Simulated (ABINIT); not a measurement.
# ZrSeS (P3m1) in ABINIT: equation of state

How stiff is ZrSeS in PBEsol, and what volume does it want? The cell is scaled to several volumes.

Program: ABINIT 10.8.3 (patched build). These are calculated values, not measurements. Logs are shortened: lines on timing, memory, paths and dates and some standing lists are left out, and cuts for length are marked. The log counts tension as positive stress, the text compression.

**1. Starting point**

It takes space group P3m1 (No. 156, trigonal). The conventional cell has a = 3.750 Å, b = 3.750 Å, c = 6.235 Å, α = 90.00°, β = 90.00°, γ = 120.00°. Around Zr (site symmetry 3m) lie 3 S at 2.57 Å and 3 Se at 2.70 Å. Se (site symmetry 3m) is surrounded by 3 Zr at 2.70 Å. S (site symmetry 3m) is surrounded by 3 Zr at 2.57 Å.

The cell comes from a database or a generator and needn't be the stable form of this composition.

**2. Equation of state, PBEsol**

The input, run.abi:

```
# Datasets: one volume each
ndtset 7
getwfk -1
scalecart1 3*0.9795861087
scalecart2 3*0.9864848297
scalecart3 3*0.9932883884
scalecart4 3*1.0000000000
scalecart5 3*1.0066227096
scalecart6 3*1.0131594038
scalecart7 3*1.0196128224

# Pseudopotentials
pp_dirpath "./"
pseudos "Zr.upf, Se.upf, S.upf"

# Structure
acell 7.0865180069 7.0865180068 11.7821039261
rprim
     1.0000000000     0.0000000000     0.0000000000
    -0.5000000000     0.8660254038     0.0000000000
     0.0000000000     0.0000000000     1.0000000000
ntypat 3
znucl 40 34 16
natom 3
typat 1 2 3
xred
     0.0000000000     0.0000000000     0.0125095500
     0.6666666667     0.3333333333     0.7533784300
     0.3333333333     0.6666666667     0.2341120300

# Plane-wave basis
ecut 43.0

# k points
kptopt 1
ngkpt 8 8 5
nshiftk 1
shiftk 0.0 0.0 0.0

# Exchange and correlation
ixc -116133

# Bands and occupations
nband 21
occopt 3
tsmear 0.00183747

# SCF cycle
nstep 100
tolvrs 1.0e-10

# Output
iomode 3
prtwf 1
prtden 0
prteig 0
prtebands 0
enunit 2
```

Potentials or basis: PseudoDojo NC SR PBEsol v0.4.1 standard.

Launch:

```
$ abinit run.abi > log 2>&1
```

run.abo:

```text
.Version 10.8.3 of ABINIT
 DATASET    1 : space group P3 m 1 (#156); Bravais hP (primitive hexag.)
================================================================================
 Values of the parameters that define the memory need for DATASET  1.
     intxc =       0    ionmov =       0      iscf =       7    lmnmax =       6
     lnmax =       6     mgfft =      72  mpssoang =       3    mqgrid =    3407
     natom =       3  nloc_mem =       1    nspden =       1   nspinor =       1
    nsppol =       1      nsym =       6    n1xccc =    2501    ntypat =       3
    occopt =       3   xclevel =       2
       mpw =        6504          nfft =      145800          nkpt =          40
================================================================================
================================================================================
[... 61 lines left out ...]
 DATASET    7 : space group P3 m 1 (#156); Bravais hP (primitive hexag.)
================================================================================
 Values of the parameters that define the memory need for DATASET  7.
     intxc =       0    ionmov =       0      iscf =       7    lmnmax =       6
     lnmax =       6     mgfft =      72  mpssoang =       3    mqgrid =    3547
     natom =       3  nloc_mem =       1    nspden =       1   nspinor =       1
    nsppol =       1      nsym =       6    n1xccc =    2501    ntypat =       3
    occopt =       3   xclevel =       2
       mpw =        7349          nfft =      145800          nkpt =          40
================================================================================
================================================================================

--------------------------------------------------------------------------------
------------- Echo of variables that govern the present computation ------------
--------------------------------------------------------------------------------
 -outvars: echo values of preprocessed input variables --------
            acell      7.0865180069E+00  7.0865180068E+00  1.1782103926E+01 Bohr
              amu      9.12240000E+01  7.89600000E+01  3.20660000E+01
             ecut      4.30000000E+01 Hartree
           enunit           2
           getwfk          -1
              ixc     -116133
           jdtset        1    2    3    4    5    6    7
         kptrlatt        8    0    0      0    8    0      0    0    5
          kptrlen1     5.55348368E+01
          kptrlen2     5.59259401E+01
          kptrlen3     5.63116484E+01
          kptrlen4     5.66921441E+01
          kptrlen5     5.70675997E+01
          kptrlen6     5.74381789E+01
          kptrlen7     5.78040370E+01
            natom           3
            nband          21
           ndtset           7
            ngfft          45      45      72
             nkpt          40
            nstep         100
             nsym           6
           ntypat           3
           occopt           3
           prtden           0
        prtebands           0
           prteig           0
            rprim1     9.7958610870E-01  0.0000000000E+00  0.0000000000E+00
                      -4.8979305435E-01  8.4834645534E-01  0.0000000000E+00
                       0.0000000000E+00  0.0000000000E+00  9.7958610870E-01
            rprim2     9.8648482970E-01  0.0000000000E+00  0.0000000000E+00
                      -4.9324241485E-01  8.5432092298E-01  0.0000000000E+00
                       0.0000000000E+00  0.0000000000E+00  9.8648482970E-01
            rprim3     9.9328838840E-01  0.0000000000E+00  0.0000000000E+00
                      -4.9664419420E-01  8.6021297765E-01  0.0000000000E+00
                       0.0000000000E+00  0.0000000000E+00  9.9328838840E-01
            rprim4     1.0000000000E+00  0.0000000000E+00  0.0000000000E+00
                      -5.0000000000E-01  8.6602540380E-01  0.0000000000E+00
                       0.0000000000E+00  0.0000000000E+00  1.0000000000E+00
            rprim5     1.0066227096E+00  0.0000000000E+00  0.0000000000E+00
                      -5.0331135480E-01  8.7176083856E-01  0.0000000000E+00
                       0.0000000000E+00  0.0000000000E+00  1.0066227096E+00
            rprim6     1.0131594038E+00  0.0000000000E+00  0.0000000000E+00
                      -5.0657970190E-01  8.7742178179E-01  0.0000000000E+00
                       0.0000000000E+00  0.0000000000E+00  1.0131594038E+00
            rprim7     1.0196128224E+00  0.0000000000E+00  0.0000000000E+00
                      -5.0980641120E-01  8.8301060624E-01  0.0000000000E+00
                       0.0000000000E+00  0.0000000000E+00  1.0196128224E+00
          spgroup         156
           tolvrs      1.00000000E-10
           tsmear      1.83747000E-03 Hartree
            typat      1  2  3
           xangst1     0.0000000000E+00  0.0000000000E+00  7.6402626220E-02
                       1.8367356263E+00  1.0604398082E+00  4.6012918602E+00
                       1.7279167111E-11  2.1208796165E+00  1.4298495087E+00
           xangst2     0.0000000000E+00  0.0000000000E+00  7.6940690610E-02
                       1.8496708103E+00  1.0679079403E+00  4.6336963915E+00
                       1.7400724776E-11  2.1358158805E+00  1.4399192032E+00
           xangst3     0.0000000000E+00  0.0000000000E+00  7.7471332835E-02
                       1.8624275640E+00  1.0752730554E+00  4.6656539285E+00
                       1.7520731935E-11  2.1505461108E+00  1.4498499943E+00
           xangst4     0.0000000000E+00  0.0000000000E+00  7.7994803664E-02
                       1.8750119157E+00  1.0825386343E+00  4.6971795734E+00
                       1.7639250756E-11  2.1650772685E+00  1.4596465752E+00
           xangst5     0.0000000000E+00  0.0000000000E+00  7.8511340599E-02
                       1.8874295751E+00  1.0897079733E+00  4.7282876297E+00
                       1.7756046235E-11  2.1794159465E+00  1.4693133906E+00
           xangst6     0.0000000000E+00  0.0000000000E+00  7.9021168780E-02
                       1.8996859546E+00  1.0967841973E+00  4.7589916561E+00
[... 10 lines left out ...]
            xcart3     0.0000000000E+00  0.0000000000E+00  1.4639960167E-01
                       3.5194780252E+00  2.0319715853E+00  8.8168081231E+00
                       3.3109384883E-11  4.0639431706E+00  2.7398194130E+00
            xcart4     0.0000000000E+00  0.0000000000E+00  1.4738881817E-01
                       3.5432590035E+00  2.0457015395E+00  8.8763829579E+00
                       3.3333352994E-11  4.0914030789E+00  2.7583322678E+00
            xcart5     0.0000000000E+00  0.0000000000E+00  1.4836493151E-01
                       3.5667249789E+00  2.0592496267E+00  8.9351686646E+00
                       3.3554064463E-11  4.1184992534E+00  2.7765999014E+00
            xcart6     0.0000000000E+00  0.0000000000E+00  1.4932836714E-01
                       3.5898861795E+00  2.0726217521E+00  8.9931908656E+00
                       3.3772111408E-11  4.1452435041E+00  2.7946302759E+00
            xcart7     0.0000000000E+00  0.0000000000E+00  1.5027952888E-01
                       3.6127523130E+00  2.0858235204E+00  9.0504738805E+00
                       3.3986901710E-11  4.1716470409E+00  2.8124309487E+00
             xred      0.0000000000E+00  0.0000000000E+00  1.2509550000E-02
                       6.6666666667E-01  3.3333333333E-01  7.5337843000E-01
                       3.3333333333E-01  6.6666666667E-01  2.3411203000E-01
            znucl       40.00000   34.00000   16.00000

================================================================================

 chkinp: Checking input parameters for consistency, jdtset=   1.

 chkinp: Checking input parameters for consistency, jdtset=   2.
[... 41 lines left out ...]
- pspini: atom type   3  psp file is ./S.upf
12 -116133 2 -1 1146                          pspcod,pspxc,lmax,lloc,mmax
     nproj     2     2     2

   1.93067405E+03                                ecore*ucvol(ha*bohr**3)
--------------------------------------------------------------------------------

================================================================================

--- !BeginCycle
iteration_state: {dtset: 1, }
solver: {iscf: 7, nstep: 100, nline: 4, wfoptalg: 0, }
tolerances: {tolvrs: 1.00E-10, }
...
[... 1238 lines left out ...]
-Cartesian components of stress tensor (GPa)         [Pressure= -6.3289E+00 GPa]
- sigma(1 1)=  7.06424535E+00  sigma(3 2)=  0.00000000E+00
- sigma(2 2)=  7.06424535E+00  sigma(3 1)=  0.00000000E+00
- sigma(3 3)=  4.85829164E+00  sigma(2 1)= -1.62618945E-09

== END DATASET(S) ==============================================================
================================================================================

 -outvars: echo values of variables after computation  --------
            acell      7.0865180069E+00  7.0865180068E+00  1.1782103926E+01 Bohr
           etotal1    -1.8288265492E+02
           etotal2    -1.8288333458E+02
           etotal3    -1.8288335993E+02
           etotal4    -1.8288279605E+02
           etotal5    -1.8288170136E+02
           etotal6    -1.8288012894E+02
           etotal7    -1.8287812651E+02
            fcart1    -0.0000000000E+00 -0.0000000000E+00  2.0929207424E-03
                      -0.0000000000E+00 -0.0000000000E+00 -1.2637324698E-02
                      -0.0000000000E+00 -0.0000000000E+00  1.0544403955E-02
            fcart2    -0.0000000000E+00 -0.0000000000E+00  1.9327555130E-03
                      -0.0000000000E+00 -0.0000000000E+00 -7.5058075112E-03
                      -0.0000000000E+00 -0.0000000000E+00  5.5730519982E-03
            fcart3    -0.0000000000E+00 -0.0000000000E+00  1.7885867551E-03
                      -0.0000000000E+00 -0.0000000000E+00 -2.7450121522E-03
                      -0.0000000000E+00 -0.0000000000E+00  9.5642539710E-04
            fcart4    -0.0000000000E+00 -0.0000000000E+00  1.6582498797E-03
[... 52 lines left out ...]
           xangst3     0.0000000000E+00  0.0000000000E+00  7.7471332835E-02
                       1.8624275640E+00  1.0752730554E+00  4.6656539285E+00
                       1.7520731935E-11  2.1505461108E+00  1.4498499943E+00
           xangst4     0.0000000000E+00  0.0000000000E+00  7.7994803664E-02
                       1.8750119157E+00  1.0825386343E+00  4.6971795734E+00
                       1.7639250756E-11  2.1650772685E+00  1.4596465752E+00
           xangst5     0.0000000000E+00  0.0000000000E+00  7.8511340599E-02
                       1.8874295751E+00  1.0897079733E+00  4.7282876297E+00
                       1.7756046235E-11  2.1794159465E+00  1.4693133906E+00
           xangst6     0.0000000000E+00  0.0000000000E+00  7.9021168780E-02
                       1.8996859546E+00  1.0967841973E+00  4.7589916561E+00
                       1.7871431709E-11  2.1935683945E+00  1.4788546539E+00
           xangst7     0.0000000000E+00  0.0000000000E+00  7.9524501896E-02
                       1.9117861914E+00  1.1037702722E+00  4.7893045222E+00
                       1.7985093842E-11  2.2075405445E+00  1.4882743643E+00
             xred      0.0000000000E+00  0.0000000000E+00  1.2509550000E-02
                       6.6666666667E-01  3.3333333333E-01  7.5337843000E-01
                       3.3333333333E-01  6.6666666667E-01  2.3411203000E-01
 Calculation completed.
```

It took 27 min on 1 thread of Arm Neoverse V2, shared host; peak memory 0.23 GiB.

Results:

| Item | Value |
| --- | --- |
| Equilibrium volume | 24.57 Å³/atom |
| Bulk modulus at fixed shape and positions | 86 GPa |
| Pressure derivative of the bulk modulus | 4.1 |

Energy against volume, from the lowest point:
```csv
volume (Å³/atom),energy (meV/atom)
23.792,6.39
24.298,0.23
24.804,0.00
25.311,5.11
25.817,15.04
26.323,29.31
26.829,47.47
```

Caveat: pressures at fixed basis lie under the slope of the energies; the cell was scaled at fixed shape and fractional positions, which overstates the stiffness of a crystal with free parameters, most of all of layers and chains; this functional lacks dispersion, which binds the layers, so the pressure and a relaxed spacing across them are unreliable.
